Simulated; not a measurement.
# BN: the cost of one run

Computed with an electronic-structure code (DFT PBE+D3(BJ), scalar-relativistic, plane waves, PAW, unless a step's input says otherwise).

## (1) The system as given

It takes space group P-6m2 (No. 187, hexagonal). The conventional cell has a = 2.504 Å, b = 2.504 Å, c = 20.000 Å, α = 90.00°, β = 90.00°, γ = 120.00°. B (site symmetry -6m2) is surrounded by 3 N at 1.45 Å. N (site symmetry -6m2) has 3 B at 1.45 Å as nearest neighbours.

As a file:

```
B N
1.0
     2.50399    0.00000    0.00000
    -1.25200    2.16852    0.00000
     0.00000    0.00000   20.00000
B N
1 1
Cartesian
  1.2520 0.7228 10.0000
  0.0000 1.4457 10.0000
```

Free-standing sheet.

## (2) Relaxing the sheet and its cell in the plane

Input file input.yaml:

```yaml
crystal:
  lattice:
    - [2.5039917, 0.0, 0.0]
    - [-1.25199585, 2.16852043, 0.0]
    - [0.0, 0.0, 20.0]
  atoms:
    - { symbol: B, position: [0.66666667, 0.33333333, 0.5] }
    - { symbol: "N", position: [0.33333333, 0.66666667, 0.5] }
basis:
  ecutwfc: 420
  fft_grid_basis: typed
kpoints:
  mp_grid: { grid: [15, 15, 1] }
hamiltonian:
  xc: pbe
  dispersion: d3bj
scf:
  occupations: { method: gaussian, width: 0.05 }
output:
  forces: true
  eigenvalues: true
  stress: true
efield:
  axis: 3
  dipole_correction: true
  ramp_width: 0.04
relax:
  adjacent_minimum: "off"
  f_tol: 0.02
  max_steps: 60
  cell: { fix: [c, alpha, beta], stress_tol: 0.05 }
```

Command:

```bash
$ dft run input.yaml --threads 1 --pin off --max-ram 2211MiB --backend cpu --events-out ev --progress --plain --runs-dir out
```

Q: Estimate wall time and peak memory on 1 thread of Arm Neoverse V1, shared host.

About 15 s, with a peak of 0.33 GiB.
